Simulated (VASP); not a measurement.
Crystal: MgTe.

```
Te Mg
1.0
     4.52000    0.00000    0.00000
    -2.26000    3.91443    0.00000
     0.00000    0.00000    7.33000
Te Mg
2 2
Direct
  0.66667 0.33333 0.88500
  0.33333 0.66667 0.38500
  0.66667 0.33333 0.50000
  0.33333 0.66667 0.00000
```

Base run:

```yaml
Program: VASP 6.6.1
Functional: TPSS
Potentials_or_basis: VASP PAW PBE potentials, release 64 (Te, Mg)
Cutoff: 520 eV
k_mesh: 7 × 7 × 4
Occupations: fermi-dirac, width 0.05 eV
Spin: no spin polarisation
```

Its results: band gap on the k mesh 2.88 eV, direct; pressure 2.3 GPa; largest force 0.230 eV/Å.

**Question.** After a change of settings the same cell gave: band gap on the k mesh 3.25 eV, direct; pressure 1.6 GPa; largest force 0.253 eV/Å. Which change was it?
A. functional from TPSS to MS2
B. functional from TPSS to revTPSS; further incar settings from ALGO = Normal; EDIFF = 1e-06; NBANDS = 16 to ALGO = Normal; EDIFF = 1e-07; NBANDS = 16
C. functional from TPSS to AM05; further incar settings from ALGO = Normal; EDIFF = 1e-06; NBANDS = 16 to ALGO = Normal; EDIFF = 1e-06

**Answer.** A.

Caveats: the PAW data sets were made with another functional, which shifts forces and pressure a little; spin-orbit coupling is left out, which moves the levels of the heavy elements.

Wall time of the runs with 4 atoms in the input: AM05 band structure, 2.8 min; MS2 band structure, 4.7 min; revTPSS band structure, 4.8 min; TPSS band structure, 6.1 min. They ran on one MPI rank of Intel Xeon 6975P-C (Granite Rapids) or Intel Xeon Platinum 8175M (Skylake/Cascade Lake). The times give a sense of scale, and aren't a controlled comparison. The hosts were shared with other jobs.
